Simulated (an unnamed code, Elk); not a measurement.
# Convergence of ZrS

```
Zr S
1.0
     0.00000    2.62500    2.62500
     2.62500    0.00000    2.62500
     2.62500    2.62500    0.00000
Zr S
1 1
Direct
  0.00000 0.00000 0.00000
  0.50000 0.50000 0.50000
```

Atom numbers follow the list: Zr1, S2.

The cell is COD entry 9008781, as deposited and not checked against the literature; nothing was relaxed. It differs from other determinations.

Sphere radii of the base run: Zr 2.47, S 2.09 bohr.

These are results of DFT, PBE, all-electron APW+lo, Dirac cores, scalar-relativistic bands in Elk 11.2.3 with local patches, not measurements.

Settings: a Γ-centred 9×9×9 k mesh, Fermi–Dirac smearing of 0.0136 eV, R·Kmax = 8 on the mean sphere radius, lmax = 10, no spin polarisation; Elk's stock basis has no local orbital for empty d or f shells, so empty levels can lie too high; the unnamed code's LAPW agrees with Elk's plain run of this crystal in finding no gap (where the two part, Elk's levels and gaps are left out). One setting is then changed at a time.

```tsv
smearing	free energy less the base's (meV/atom)	Zr1 1s below the Fermi level (eV)	charge in the sphere of Zr1 (e)	loops	basis size at Γ
Fermi–Dirac 0.0136 eV (base)	0.0	17812.95	37.686	17	187
Gaussian 0.0136 eV	0.3	17812.96	37.686	17	187
Fermi–Dirac 0.136 eV	?	17812.94	37.688	17	187
Fermi–Dirac 0.272 eV	?	17812.89	37.694	17	187
Fermi–Dirac 0.00544 eV	0.3	17812.96	37.686	17	187
```

Problem. Fill in "free energy less the base's (meV/atom)" for the row "Fermi–Dirac 0.136 eV".

Solution. -21.0.

Problem. Give the missing entry: row "Fermi–Dirac 0.272 eV", column "free energy less the base's (meV/atom)".

Solution. -83.1.

Wall times with 2 atoms in the input: unnamed code, 9.5 s, on one thread of Arm Neoverse N1 (where recorded). The times give a sense of scale. Some hosts were shared, and the unnamed code was a development build.
